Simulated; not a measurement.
# Fe2Ni: magnetic states

An exercise on one series of results from a longer session: the logs are not shown, and one member is left open.

Program: an electronic-structure code. Level of theory: DFT PBE, scalar-relativistic, plane waves, PAW. These are calculated values, not measurements.

2 further runs of the same task are left out: 2 that didn't finish.

## Starting point

The structure is cubic, space group Fd-3m (No. 227). The conventional cell has a = 6.528 Å, b = 6.528 Å, c = 6.528 Å, α = 90.00°, β = 90.00°, γ = 90.00°. Fe (site symmetry -3m) is surrounded by 6 Fe at 2.31 Å. Ni (site symmetry -43m) is surrounded by 12 Fe at 2.71 Å and 4 Ni at 2.83 Å.

Structure file:

```xyz
6
Lattice="0.0000 3.2641 3.2641 3.2641 0.0000 3.2641 3.2641 3.2641 0.0000" Properties=species:S:1:pos:R:3 pbc="T T T"
Fe    2.4481    2.4481    0.8160
Fe    2.4481    0.8160    2.4481
Fe    0.8160    2.4481    2.4481
Fe    0.8160    0.8160    0.8160
Ni    4.8962    4.8962    4.8962
Ni    3.2641    3.2641    3.2641
```

Source of the structure: the Materials Project (structure only). It is taken as it stands there.

Set-up of the first run:

The input, input.yaml:

```yaml
crystal:
  lattice:
    - [0.0, 3.264143, 3.264143]
    - [3.264143, 0.0, 3.264143]
    - [3.264143, 3.264143, 0.0]
  atoms:
    - { symbol: Fe, position: [0.125, 0.125, 0.625], spin: 4.0 }
    - { symbol: Fe, position: [0.125, 0.625, 0.125], spin: 4.0 }
    - { symbol: Fe, position: [0.625, 0.125, 0.125], spin: 4.0 }
    - { symbol: Fe, position: [0.125, 0.125, 0.125], spin: 4.0 }
    - { symbol: Ni, position: [0.75, 0.75, 0.75], spin: 2.0 }
    - { symbol: Ni, position: [0.5, 0.5, 0.5], spin: 2.0 }
basis:
  ecutwfc: 420
kpoints:
  mp_grid: { grid: [6, 6, 6] }
hamiltonian:
  xc: pbe
scf:
  occupations: { method: gaussian, width: 0.1 }
output:
  forces: true
  stress: true
  eigenvalues: true
  populations: true
magnetization:
  spin_polarized: true
```

Run with:

```
> dft run input.yaml --threads 1 --pin off --max-ram 2560MiB --backend cpu --events-out ev --progress --plain --runs-dir out
```

Among the steps run: Quick check of gap, pressure and forces; The base run, for reference; Start: no spin polarisation; Magnetic start: ferromagnetic; Magnetic start: large parallel starting moments; Magnetic start: antiferromagnetic in the cell, signs ++--+-; Magnetic start: ferrimagnetic in the cell, signs +++---; Magnetic start: ferrimagnetic in the cell, signs ++--++; Magnetic start: small parallel starting moments.

One of the session's tables, all rows but one given; the rest of the session is left out.

It belongs to the step «The magnetic starts in order of energy». 

```
                                      start  energy above the lowest (meV/atom)  pressure (GPa)
                              ferromagnetic                                0.00             2.0
            large parallel starting moments                                0.00             2.0
            small parallel starting moments                                0.00             2.0
    ferrimagnetic in the cell, signs +++---                                   ?               ?
antiferromagnetic in the cell, signs ++--+-                                 144             0.4
    ferrimagnetic in the cell, signs ++--++                                 144             0.4
                                    no spin                                 323            -9.3
```

Q: Estimate the row for ferrimagnetic in the cell, signs +++--- from the others.

**Answer.** energy above the lowest (meV/atom): 107; pressure (GPa): 0.4. In the column «energy above the lowest (meV/atom)» it lies between small parallel starting moments (0.00) and antiferromagnetic in the cell, signs ++--+- (144).

Caveats from the session: Only these starts were tried, so a lower state is not ruled out. Warnings in the runs' records: seeded moment not kept.

Run times: 9 of the runs behind this (PBE single point; inputs of 6 atoms) took 19 s to 7.7 min of wall time each (median 66 s), on one thread of Arm Neoverse V1. The hosts were shared, and the program was a development build.
